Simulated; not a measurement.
# InSb: stiffness from a series of strains

```
CELL_PARAMETERS angstrom
0.00000 3.23910 3.23910
3.23910 0.00000 3.23910
3.23910 3.23910 0.00000
ATOMIC_POSITIONS crystal
In 0.00000 0.00000 0.00000
Sb 0.75000 0.75000 0.75000
```

Atoms are numbered in the order listed.

The conventional cell has a = 6.478 Å, b = 6.478 Å, c = 6.478 Å, α = 90.00°, β = 90.00°, γ = 90.00°. Around In (atom 1) lie 4 Sb at 2.81 Å. Sb (atom 2) has 4 In at 2.81 Å as nearest neighbours.

The cell is COD entry 9008853, as deposited and not checked against the literature; nothing was relaxed.

No spin–orbit coupling, which matters for the heavy atoms here.

Computed with DFT, PBE, all-electron LAPW, scalar-relativistic.

Sampling and basis: a Γ-centred 10×10×10 k mesh, Fermi–Dirac smearing of 0.03 eV, basis error target 0.25 meV/atom, no spin polarisation.

The strain is applied along the Cartesian axes of the cell as listed (γ is the engineering shear, twice εxy = εyz = εzx). Fractional coordinates are held (clamped ions).

σ is the change of stress from the unstrained cell, whose pressure is 3.15 GPa (positive in compression); in σ tension is positive, so slopes are stress–strain coefficients at that pressure. In a metal the k mesh adds noise.

Only quantities that a quadratic follows smoothly over the whole series are listed; rougher ones are left out.

| γ | σxy (GPa) |
| --- | --- |
| -0.0300 | -1.66 |
| -0.0100 | -0.52 |
| 0.0000 | 0.00 |
| 0.0100 | 0.50 |
| 0.0200 | 0.97 |
| 0.0300 | 1.42 |

**Question.** Fit the series and read off the stiffness at zero strain.

**Answer.** Least-squares fits y = p0 + p1 x + p2 x² to the rows give σxy (GPa): p1 = 51.3, p2 = -140. So C44 (clamped ions) = 51 GPa.

**Question.** One run, at γ = -0.0200, is withheld. Predict its row.

**Answer.** The fits give -1.08; the run gave -1.07.

Time and hardware: 7 timed runs behind this (inputs of 2 atoms) needed 39 s to 2 min of wall time each (median 1.8 min), on one thread of Arm Neoverse V2 or Intel Xeon Platinum 8488C (Sapphire Rapids). Launch command of the longest: `dft run input.yaml --threads 1 --pin off --max-ram 3072MiB --backend cpu --events-out ev --progress --plain --runs-dir out`. The hosts were shared, and the program was a development build.
